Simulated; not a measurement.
A first try at a convergence test of the plane-wave cutoff of CdTe, space group Cmcm, using the program's Python interface.

The script reads `cdte.cif`:
```cif
data_CdTe
_cell_length_a 4.355756
_cell_length_b 4.355756
_cell_length_c 6.090652
_cell_angle_alpha 90.00000
_cell_angle_beta 90.00000
_cell_angle_gamma 90.54539
_symmetry_space_group_name_H-M 'P 1'
_symmetry_Int_Tables_number 1
loop_
_symmetry_equiv_pos_as_xyz
'x, y, z'
loop_
_atom_site_label
_atom_site_type_symbol
_atom_site_fract_x
_atom_site_fract_y
_atom_site_fract_z
Cd1 Cd    0.277030    0.722970    0.750000
Cd2 Cd    0.722970    0.277030    0.250000
Te3 Te    0.766137    0.233863    0.750000
Te4 Te    0.233863    0.766137    0.250000
```

Script `ecut_cdte.py`:
```python
"""Cutoff test for CdTe."""

import dft as az
from ase.io import read


def main() -> None:
    atoms = read("cdte.cif")
    system = az.Crystal.from_ase(atoms)

    calculation = (
        system.calculation()
        .functional(az.Functional.R2SCAN)
        .kpoints(6, 6, 4, center="gamma")
        .occupations("Fixed")
    )

    rows = []
    for value in [250, 300, 350, 400, 450]:
        rep = calculation.basis(value).run().report
        rows.append((value, rep["free_energy_ev"] / len(rep["lattice"]["sites"]), rep["n_iterations"], rep["n_pw"]))

    print(" cutoff (eV)   F/atom (eV)    iterations   plane waves")
    for row in rows:
        print(f"{str(row[0]):>12s}  {row[1]:12.5f}  {row[2]:12d}  {row[3]:12d}")

    # differences from the last row
    for row in rows[:-1]:
        shift = 1000 * (row[1] - rows[-1][1])
        print(f"{row[0]}: {shift:+.2f} meV/atom" + ("  (within 5 meV)" if abs(shift) < 5 else ""))


if __name__ == "__main__":
    main()
```

```console
$ python ecut_cdte.py
DeckWarning: basis.ecutwfc = 250 eV is below the records' recommended 500 eV, and the density's cutoff is lower with it unless basis.ecutrho_ratio is high enough to keep the records' density cutoff: compare with a run at a higher cutoff
RunWarning: iter 1: σ=0 fill of 36 bands saw a band overlap (occupied 9.6426 eV > unoccupied 8.6675 eV) — on an unconverged iterate often a transient of an unconverged empty band; one that stands at [...]
RunWarning: the bands overlap at the fill by count (36 filled at each k-point of a channel): the highest filled level, 9.641140 eV at k-index 6, stands 0.9671 eV over the lowest empty one, 8.674053 [...]
DeckWarning: basis.ecutwfc = 300 eV is below the records' recommended 500 eV, and the density's cutoff is lower with it unless basis.ecutrho_ratio is high enough to keep the records' density cutoff: compare with a run at a higher cutoff
DeckWarning: basis.ecutwfc = 350 eV is below the records' recommended 500 eV, and the density's cutoff is lower with it unless basis.ecutrho_ratio is high enough to keep the records' density cutoff: compare with a run at a higher cutoff
DeckWarning: basis.ecutwfc = 400 eV is below the records' recommended 500 eV, and the density's cutoff is lower with it unless basis.ecutrho_ratio is high enough to keep the records' density cutoff: compare with a run at a higher cutoff
DeckWarning: basis.ecutwfc = 450 eV is below the records' recommended 500 eV, and the density's cutoff is lower with it unless basis.ecutrho_ratio is high enough to keep the records' density cutoff: compare with a run at a higher cutoff
 cutoff (eV)   F/atom (eV)    iterations   plane waves
         250   -7630.65083             7          1055
         300   -7631.78890             7          1369
         350   -7631.87573             6          1715
         400   -7631.87937             7          2097
         450   -7631.88251             7          2489
250: +1231.68 meV/atom
300: +93.61 meV/atom
350: +6.78 meV/atom
400: +3.14 meV/atom  (within 5 meV)
```
(Warnings from the package without file and line, shortened, repeats left out.)

The script ran to its end, but the result can't be trusted. Why?

The fault: fixed occupations, though the bands overlap at this level of theory. The change:

```diff
--- before
+++ after
@@ -14,3 +14,3 @@
         .kpoints(6, 6, 4, center="gamma")
-        .occupations("Fixed")
+        .occupations("fermi_dirac", width=0.1)
     )
```

The mended script runs so:

```console
$ python ecut_cdte.py
DeckWarning: basis.ecutwfc = 250 eV is below the records' recommended 500 eV, and the density's cutoff is lower with it unless basis.ecutrho_ratio is high enough to keep the records' density cutoff: compare with a run at a higher cutoff
DeckWarning: basis.ecutwfc = 300 eV is below the records' recommended 500 eV, and the density's cutoff is lower with it unless basis.ecutrho_ratio is high enough to keep the records' density cutoff: compare with a run at a higher cutoff
DeckWarning: basis.ecutwfc = 350 eV is below the records' recommended 500 eV, and the density's cutoff is lower with it unless basis.ecutrho_ratio is high enough to keep the records' density cutoff: compare with a run at a higher cutoff
DeckWarning: basis.ecutwfc = 400 eV is below the records' recommended 500 eV, and the density's cutoff is lower with it unless basis.ecutrho_ratio is high enough to keep the records' density cutoff: compare with a run at a higher cutoff
DeckWarning: basis.ecutwfc = 450 eV is below the records' recommended 500 eV, and the density's cutoff is lower with it unless basis.ecutrho_ratio is high enough to keep the records' density cutoff: compare with a run at a higher cutoff
 cutoff (eV)   F/atom (eV)    iterations   plane waves
         250   -7630.66512             6          1055
         300   -7631.80320             6          1369
         350   -7631.89005             7          1715
         400   -7631.89369             7          2097
         450   -7631.89682             7          2489
250: +1231.70 meV/atom
300: +93.62 meV/atom
350: +6.77 meV/atom
400: +3.13 meV/atom  (within 5 meV)
```
(Warnings from the package without file and line.)

Caveats:
- The mesh is modest for a metal, so energies can be off by several to tens of meV an atom and pressures by half a GPa or more; differences at equal mesh fare better.
- This cell is a computed structure, which may not be the phase found in nature.
- Shifts are counted from the last row, which is itself no proven limit.
- Hardware and time: 52 s on 1 thread of Arm Neoverse V2, on a shared host, peak memory 0.7 GiB.
